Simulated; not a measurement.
# BaGaSnH: energy and pressure over a range of volumes

An exercise on one series of results from a longer session: the logs are not shown, and one member is left open.

Method: DFT LDA, scalar-relativistic.

## The starting structure

It takes space group P3m1 (No. 156, trigonal). The conventional cell has a = 4.591 Å, b = 4.591 Å, c = 5.426 Å, α = 90.00°, β = 90.00°, γ = 120.00°. Ba (site symmetry 3m) is surrounded by 3 H at 2.70 Å. Ga (site symmetry 3m) has 1 H at 1.74 Å as nearest neighbours. Sn (site symmetry 3m) has 3 Ga at 2.74 Å as nearest neighbours. H (site symmetry 3m) has 1 Ga at 1.74 Å as nearest neighbours.

Coordinates:

```cif
data_structure
_symmetry_space_group_name_H-M 'P 1'
_symmetry_Int_Tables_number 1
_cell_length_a 4.5914
_cell_length_b 4.5914
_cell_length_c 5.4257
_cell_angle_alpha 90.000
_cell_angle_beta 90.000
_cell_angle_gamma 120.000
_cell_volume 99.06
loop_
_atom_site_label
_atom_site_type_symbol
_atom_site_fract_x
_atom_site_fract_y
_atom_site_fract_z
_atom_site_occupancy
Ba1 Ba 0.33333 0.66667 0.00000 1
Ga1 Ga 0.00000 0.00000 0.58770 1
Sn1 Sn 0.66667 0.33333 0.45940 1
H1 H 0.00000 0.00000 0.90920 1
```

Atoms are numbered in the order of the input: Ba1, Ga2, Sn3, H4.

The first run:

The input, input.yaml:

```yaml
crystal:
  lattice:
    - [4.5293468578, 0.0, 0.0]
    - [-2.2646734289, 3.9225294413, 0.0]
    - [0.0, 0.0, 5.3523707407]
  atoms:
    - { symbol: Ba, position: [0.3333333333, 0.6666666667, 0.0] }
    - { symbol: Ga, position: [0.0, 0.0, 0.5877] }
    - { symbol: Sn, position: [0.6666666667, 0.3333333333, 0.4594] }
    - { symbol: H, position: [0.0, 0.0, 0.9092] }
kpoints:
  mp_grid: { grid: [6, 6, 5] }
  band_path:
    path:
      - [0.0, 0.0, 0.0]
      - [0.5, 0.0, 0.0]
      - [0.3333333333, 0.3333333333, 0.0]
      - [0.0, 0.0, 0.0]
      - [0.0, 0.0, 0.5]
      - [0.5, 0.0, 0.5]
      - [0.3333333333, 0.3333333333, 0.5]
      - [0.0, 0.0, 0.5]
      - [0.5, 0.0, 0.5]
    npoints: 5
scf:
  occupations: { method: fermi_dirac, width: 0.02 }
hamiltonian:
  xc: lda
  pseudopotentials: { kind: all_electron, lapw: { basis_error: 0.0005 } }
output:
  forces: true
  stress: true
  eigenvalues: true
```

The run is started by

```console
dft run input.yaml --threads 1 --pin off --max-ram 4096MiB --backend cpu --events-out ev --progress --plain --runs-dir out
```

Among the steps run: Volume × 0.96, LAPW; Volume × 0.96, PAW; Volume × 0.96, crystal datasets; Volume × 0.99, LAPW; Volume × 0.99, PAW; Volume × 0.99, crystal datasets; Volume × 1.02, LAPW; Volume × 1.02, PAW; Volume × 1.02, crystal datasets; Volume × 1.06, LAPW; Volume × 1.06, PAW; Volume × 1.06, crystal datasets.

One table of the session follows, with a row left open; its other results are not shown here.

| method | volume (Å³/atom) | pressure (GPa) | largest force (eV/Å) |
| --- | --- | --- | --- |
| LAPW | 23.773 | -2.25 | 0.047 |
| LAPW | 24.516 | -3.39 | 0.046 |
| LAPW | 25.259 | -4.33 | 0.088 |
| LAPW | 26.250 | -5.33 | 0.152 |
| PAW | 23.773 | ? | ? |
| PAW | 24.516 | -3.39 | 0.046 |
| PAW | 25.259 | -4.33 | 0.090 |
| PAW | 26.250 | -5.33 | 0.154 |
| crystal datasets | 23.773 | -2.25 | 0.048 |
| crystal datasets | 24.516 | -3.39 | 0.045 |
| crystal datasets | 25.259 | -4.33 | 0.088 |
| crystal datasets | 26.250 | -5.33 | 0.152 |

Q: Estimate the row for PAW, 23.773 from the others.

The run gave: pressure (GPa): -2.26; largest force (eV/Å): 0.047. In the column «pressure (GPa)» it lies between crystal datasets, 24.516 (-3.39) and LAPW, 23.773 (-2.25).

To keep in mind: Warnings in the runs' records: gradients without spin orbit, crystal datasets made.

Time and hardware: 12 timed runs behind this (inputs of 4 atoms) took 11 s to 3 min of wall time each (median 34 s), on one thread of Arm Neoverse V1. The hosts were shared, and the program was a development build.
